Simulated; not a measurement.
# Barrier of one jump, Al in AlP

Theory: DFT PBEsol, scalar-relativistic, plane waves, PAW. Settings: 420 eV cutoff, 2×2×2 k-mesh, Gaussian smearing of 0.02 eV, no spin polarisation.

In a supercell of 32 host sites, interstitial Al hops to an equivalent place, moving 3.17 Å between the relaxed ends. Climbing-image nudged elastic band at fixed cell with images 0 (start) to 6 (end), the path measured over all atoms, converged to 0.05 eV/Å; the order of the saddle wasn't checked, and the small cell leaves errors of about a tenth of an eV.

A cell with an odd number of electrons and no spin polarisation is a metal by construction and may be lower with spin.

Start:

```xyz
33
Lattice="3.8617 6.6886 0.0000 3.8617 -6.6886 0.0000 0.0000 0.0000 -12.6793" Properties=species:S:1:pos:R:3 pbc="T T T"
Al    1.9222   -1.1096   -6.3347
Al    1.9591   -1.1309  -12.7414
Al    3.8614   -4.4690   -6.3340
Al    3.8616   -4.4260  -12.7411
Al    3.8619    2.2296   -6.3543
Al    3.8620    2.2294  -12.7100
Al    5.8011   -1.1093   -6.3340
Al    5.7642   -1.1308  -12.7411
Al    3.8614   -2.2292   -3.2283
Al    3.8615   -2.2292   -9.4063
Al    1.9411    1.1206   -3.1779
Al    1.9681    1.1363   -9.4742
Al    5.7824    1.1208   -3.1786
Al    5.7552    1.1364   -9.4748
Al    3.8619    4.4475   -3.1778
Al    3.8618    4.4163   -9.4742
P     1.9203   -1.1085   -3.9631
P     1.9679   -1.1360  -10.3015
P     3.8619   -4.4708   -3.9626
P     3.8617   -4.4160  -10.3014
P     3.8615    2.2298   -3.9867
P     3.8615    2.2298  -10.3294
P     5.8030   -1.1088   -3.9625
P     5.7553   -1.1361  -10.3014
P     3.8617   -2.2293   -0.8575
P     3.8618   -2.2295   -7.0721
P     1.9386    1.1196   -0.7992
P     1.9284    1.1138   -7.1269
P     5.7849    1.1194   -0.7997
P     5.7949    1.1136   -7.1274
P     3.8616    4.4500   -0.7992
P     3.8614    4.4620   -7.1269
Al    0.0000    0.0002  -11.2282
```

Atom 33 jumps to (0.000, 0.000, -8.058) Å.

(1) Give the energy along the band and the structure at its top.

## Answers

(1)
```tsv
image	path (Å)	E − E(0) (eV)	Al x (Å)	Al y (Å)	Al z (Å)	force on Al (eV/Å)
0	0.00	0.000	0.000	0.000	-11.228	0.02
1	0.48	0.264	0.000	0.000	-10.845	1.15
2	0.96	1.081	0.000	0.000	-10.376	1.83
3	1.44	1.602	0.000	0.000	-9.902	0.01
4	2.11	1.150	0.000	0.000	-9.253	1.08
5	2.78	0.372	0.000	0.000	-8.617	0.95
6	3.45	0.000	0.000	0.000	-8.058	0.02
```

Barrier 1.60 eV. Image 3:
```xyz
33
Lattice="3.8617 6.6886 0.0000 3.8617 -6.6886 0.0000 0.0000 0.0000 -12.6793" Properties=species:S:1:pos:R:3 pbc="T T T"
Al    1.9132   -1.1046   -6.3561
Al    1.9654   -1.1345  -12.6970
Al    3.8617   -4.4794   -6.3562
Al    3.8615   -4.4191  -12.6969
Al    3.8616    2.2296   -6.2103
Al    3.8615    2.2298  -12.8587
Al    5.8101   -1.1046   -6.3561
Al    5.7578   -1.1344  -12.6969
Al    3.8617   -2.2295   -3.2343
Al    3.8615   -2.2292   -9.3714
Al    1.9087    1.1021   -3.1549
Al    2.1011    1.2129   -9.4305
Al    5.8145    1.1021   -3.1550
Al    5.6219    1.2132   -9.4305
Al    3.8616    4.4846   -3.1548
Al    3.8617    4.2629   -9.4305
P     1.9208   -1.1089   -3.9853
P     2.0074   -1.1587  -10.3218
P     3.8616   -4.4706   -3.9855
P     3.8614   -4.3707  -10.3216
P     3.8616    2.2296   -3.8609
P     3.8614    2.2299  -10.4883
P     5.8025   -1.1089   -3.9854
P     5.7157   -1.1584  -10.3217
P     3.8616   -2.2295   -0.8750
P     3.8616   -2.2295   -7.0546
P     1.8980    1.0961   -0.7813
P     1.9674    1.1359   -7.1026
P     5.8250    1.0961   -0.7814
P     5.7559    1.1359   -7.1026
P     3.8615    4.4971   -0.7813
P     3.8617    4.4169   -7.1025
Al   -0.0001    0.0001   -9.9017
```

Cost: 1 run of about 10 core-minutes, on Intel Xeon Platinum 8581C (Emerald Rapids) (shared hosts).